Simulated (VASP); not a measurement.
CaHI:

```
CELL_PARAMETERS angstrom
4.07100 0.00000 0.00000
0.00000 4.07100 0.00000
0.00000 0.00000 8.94100
ATOMIC_POSITIONS crystal
I 0.50000 0.00000 0.32500
I 0.00000 0.50000 0.67500
Ca 0.50000 0.00000 0.84000
Ca 0.00000 0.50000 0.16000
H 0.50000 0.50000 0.00000
H 0.00000 0.00000 0.00000
```

Base run:

- Program: VASP 6.6.1
- Functional: HSE06
- Potentials or basis: VASP PAW PBE potentials, release 64 (I, Ca_sv, H)
- Cutoff: 520 eV
- k mesh: 4 × 4 × 2
- Occupations: gaussian, width 0.02 eV
- Spin: no spin polarisation

Its results: band gap on the k mesh 4.36 eV, indirect (least direct gap 4.45 eV); pressure -1.3 GPa; largest force 0.917 eV/Å.

Task: The run is repeated on the same cell with these changes: functional from HSE06 to PBE0. What comes out?

Result: Band gap on the k mesh 5.04 eV, indirect (least direct gap 5.15 eV); pressure -1.3 GPa; largest force 0.918 eV/Å.

Caveats: the PAW data sets were made with another functional, which shifts forces and pressure a little; spin-orbit coupling is left out, which moves the levels of the heavy elements.

Wall times with 6 atoms in the input: PBE0 band structure, 21 min; HSE06 band structure, 22 min. They ran on 4 MPI ranks of Intel Xeon 6975P-C (Granite Rapids). Launch command: `mpirun -np 4 vasp_std > vasp.out`. This isn't a like-for-like benchmark. The hosts were shared with other jobs.
